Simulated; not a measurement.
# ZnAg: levels with and without spin–orbit coupling

```
Zn Ag
1.0
     3.15600    0.00000    0.00000
     0.00000    3.15600    0.00000
     0.00000    0.00000    3.15600
Zn Ag
1 1
Direct
  0.50000 0.50000 0.50000
  0.00000 0.00000 0.00000
```

Atom numbers follow the list: Zn1, Ag2.

The cell is COD entry 9008800, as deposited and not checked against the literature; nothing was relaxed.

Levels of theory: DFT, PBE, all-electron LAPW, scalar-relativistic; DFT, PBE, all-electron LAPW, Dirac equation with spin-orbit coupling.

The runs use a Γ-centred 12×12×12 k mesh, Fermi–Dirac smearing of 0.03 eV, basis error target 0.25 meV/atom, no spin polarisation.

Levels between -8 and 4 eV, each run counted from its own valence-band top where it has a gap, else its Fermi level. Scalar levels are listed once for both spins; with the coupling every spinor state is counted. Levels near the edges of the range can cross them.

(1) At Γ (0.000, 0.000, 0.000) the scalar-relativistic levels are -7.87 (×2), -7.27 (×3), -5.43 (×2), -4.29 (×3). What are they with spin–orbit coupling?

(2) At R (0.500, 0.500, 0.500) the scalar-relativistic levels are -7.54 (×3), -6.97 (×2), -6.17 (×3), -3.90 (×2), 1.70. What are they with spin–orbit coupling?

(3) At X (0.000, 0.500, 0.000) the scalar-relativistic levels are -7.55, -7.50, -7.29 (×2), -7.14, -6.43, -5.71, -5.15, -5.09 (×2), -4.42, -2.58. What are they with spin–orbit coupling?

Results:

(1) -7.91 (×4), -7.33 (×4), -7.14 (×2), -5.48 (×4), -4.37 (×4), -4.06 (×2).

(2) -7.65 (×4), -7.43 (×2), -6.93 (×4), -6.29 (×4), -6.03 (×2), -3.89 (×4), 1.70 (×2), 3.83 (×2).

(3) -7.64 (×2), -7.60 (×2), -7.29 (×2), -7.22 (×2), -7.06 (×2), -6.46 (×2), -5.79 (×2), -5.21 (×2), -5.15 (×2), -4.99 (×2), -4.37 (×2), -2.57 (×2).

Of two timed runs behind this (inputs of 2 atoms), the shorter needed 16 s of wall time and the longer 5.6 min, on one thread of AMD EPYC 7R43 (Zen 3), where recorded. Launch command of the longer: `dft run input.yaml --threads 1 --pin off --max-ram 2048MiB --backend cpu --events-out ev --progress --plain --runs-dir out`. Some hosts were shared, and the program was a development build.
